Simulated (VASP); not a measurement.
KNiF3:

```
CELL_PARAMETERS angstrom
4.00000 0.00000 4.00000
0.00000 4.00000 4.00000
0.00000 0.00000 8.00000
ATOMIC_POSITIONS crystal
Ni 0.50000 0.50000 0.75000
Ni 0.50000 0.50000 0.25000
F 0.50000 0.50000 0.50000
F 0.00000 0.50000 0.00000
F 0.50000 0.00000 0.00000
F 0.50000 0.50000 0.00000
F 0.00000 0.50000 0.50000
F 0.50000 0.00000 0.50000
K 0.00000 0.00000 0.00000
K 0.00000 0.00000 0.50000
```

Base run:

* Program: VASP 6.6.1
* Functional: PBEsol
* Potentials or basis: VASP PAW PBE potentials, release 64 (Ni, F, K_sv)
* Cutoff: 450 eV
* k mesh: 8 × 8 × 7
* Occupations: gaussian, width 0.05 eV
* Spin: collinear spin, ferromagnetic start
* Starting moments: [2.0, -2.0, 0.0, 0.0, 0.0, 0.0, 0.0, 0.0, 0.0, 0.0] μB
* Hubbard terms: Ni d U = 5.5 eV

Its results: band gap on the k mesh 5.06 eV; net moment 0.00 μB per cell; site moments Ni +1.81, -1.81; F +0.00; K +0.00 μB.

Problem. After a change of settings the same cell gave: band gap on the k mesh 3.87 eV; net moment 4.00 μB per cell; site moments Ni +1.87; F +0.04; K -0.00 μB. Which change was it?
A. moments at the start from [2.0, -2.0, 0.0, 0.0, 0.0, 0.0, 0.0, 0.0 to [2.0, 2.0, 0.0, 0.0, 0.0, 0.0, 0.0, 0.0,
B. k mesh from 8 × 8 × 7 to 6 × 6 × 5; hubbard terms from Ni d U = 5.5 eV to none
C. k mesh from 8 × 8 × 7 to 6 × 6 × 5; hubbard terms from Ni d U = 5.5 eV to Ni d U = 7.5 eV

Solution. A.

Caveats: an odd mesh through Γ misses points on the zone boundary, where band edges often lie.

Wall times with 10 atoms in the input: PBEsol single point, 10 min; PBEsol+U single point (3 runs), 16 to 39 min each. They ran on one MPI rank of Intel Xeon Platinum 8488C (Sapphire Rapids). Launch command: `mpirun -np 1 vasp_std > vasp.out`. Each time covers all that its run computed. The hosts were shared, so the times are rough.
